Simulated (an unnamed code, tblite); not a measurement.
## A script for ZrPbO₃ (GFN2-xTB)

These are simulated results from tblite 0.8.0, not measurements. The cell began as a database structure and was relaxed with r2SCAN in plane waves (unnamed code). It may be hypothetical. All runs are without spin polarisation.

It is cubic, Pm-3m (No. 221); a = 4.160 Å in the conventional setting, 14.39 Å³ an atom. Zr is surrounded by 6 O at 2.08 Å; Pb is surrounded by 12 O at 2.94 Å; O is surrounded by 2 Zr at 2.08 Å and 4 Pb at 2.94 Å.

tblite solves periodic systems at the zone centre alone, so the script builds a cluster of 2×2×2 conventional cells (40 atoms), which folds in a coarse mesh of k points.

The script, run.py:

```python
import json
from ase import Atoms
from ase.build import make_supercell
from ase.units import Bohr, GPa, Hartree
from tblite.interface import Calculator

atoms = Atoms(['Zr', 'Pb', 'O', 'O', 'O'],
              cell=[[4.15953151, 0.0, 0.0], [0.0, 4.15953151, 0.0], [0.0, 0.0, 4.15953151]],
              scaled_positions=[[0.0, 0.0, 0.0], [0.5, 0.5, 0.5], [0.5, 0.0, 0.0], [0.0, 0.0, 0.5], [0.0, 0.5, 0.0]],
              pbc=True)
cluster = make_supercell(atoms, [[2, 0, 0], [0, 2, 0], [0, 0, 2]])
calc = Calculator('GFN2-xTB', cluster.numbers, cluster.positions / Bohr, lattice=cluster.cell[:] / Bohr, periodic=cluster.pbc)
calc.set('temperature', 0.02 / Hartree)
calc.set('max-iter', 150)
res = calc.singlepoint()
levels = res.get('orbital-energies') * Hartree
nv = round(res.get('orbital-occupations').sum() / 2)
cells = len(cluster) // len(atoms)
out = {'energy_per_cell': res.get('energy') * Hartree / cells, 'homo': levels[nv - 1], 'lumo': levels[nv],
       'stress': (-res.get('virial') * Hartree / cluster.get_volume() / GPa).tolist(), 'charges': res.get('charges')[:len(atoms)].tolist(), 'electrons': 2 * nv / cells}
json.dump(out, open('results.json', 'w'))
for key, value in out.items():
    print(key, value)
```

Command: `python run.py`.

The log:

```
------------------------------------------------------------
  cycle        total energy    energy error   density error
------------------------------------------------------------
      1     -120.4547765409  -1.2065238E+02   5.1792347E-01
      2     -122.9891685022  -2.5343920E+00   4.1851644E-01
      3     -127.1966322218  -4.2074637E+00   2.3534568E-01
      4     -128.8712688077  -1.6746366E+00   7.8474548E-02
      5     -128.9624078797  -9.1139072E-02   4.2787122E-02
      6     -128.9208047790   4.1603101E-02   4.3546714E-02
      7     -128.9954407931  -7.4636014E-02   5.0656008E-03
      8     -128.9954966949  -5.5901846E-05   3.4266591E-03
      9     -128.9956284592  -1.3176423E-04   2.3696356E-03
     10     -128.9957872410  -1.5878185E-04   9.1515670E-05
     11     -128.9957782383   9.0027173E-06   5.4227595E-04
     12     -128.9957852445  -7.0062219E-06   2.5982033E-04
     13     -128.9957872840  -2.0394753E-06   3.4270482E-05
     14     -128.9957873204  -3.6393089E-08   2.9325022E-06
------------------------------------------------------------

energy_per_cell -438.76927053650104
homo -13.84006382086853
lumo -12.825072029071713
stress [[-4.111892891748912, 1.0058723386471757e-05, 1.0058723451487762e-05], [1.0058723386477368e-05, -4.111892891749728, 1.0058723337724242e-05], [1.005872345160592e-05, 1.0058723337676868e-05, -4.1118928917494895]]
charges [0.9141525188052375, 0.510773672975319, -0.4749744840553878, -0.47497448405592846, -0.4749744840564947]
electrons 26.0
```

The cycle table is in hartree for the whole cluster, and the lines after it are in eV (the energy for one cell). The printed stress is in GPa and positive in compression, and the pressure is its mean diagonal.

GFN2-xTB gives a gap of 1.01 eV. On the same cell, plane-wave PBE (unnamed code, 6×6×6 k points and the special points) gives a gap of 2.39 eV and r2SCAN a gap of 2.85 eV; on shared hosts these took about 3.2 and 7.8 core-seconds on the 5-atom cell. Spin-orbit coupling, left out in all these runs, can cut or reorder the gap by tenths of an eV, up to about 1 eV with Pb or Bi. xTB was fitted to molecules, so gaps, charges and pressures of solids can be far off, and the gap also depends on the size of the cluster.

The same script was run on cells scaled at fixed shape and fractional coordinates:

```tsv
volume (Å³/atom)	energy (meV/atom)	pressure (GPa, positive in compression)	gap (eV)
12.67	-5.6	5.17	1.03
13.53	-13.6	-0.83	1.03
14.39	0.0	-4.11	1.01
15.26	25.9	-5.78	0.90
16.12	66.5	-9.68	0.77
```

The pressure crosses zero near 13.4 Å³/atom, but the curve is too rough for a fit.

xTB was fitted mostly to molecules, and a small cluster samples few k points, so gaps, pressures and kinks along a curve can be far from a solid's.

Spin-orbit coupling is left out; in compounds of Pb, Bi, Tl or Hg it can lower a gap by up to about 1 eV, split its edges or invert the bands.
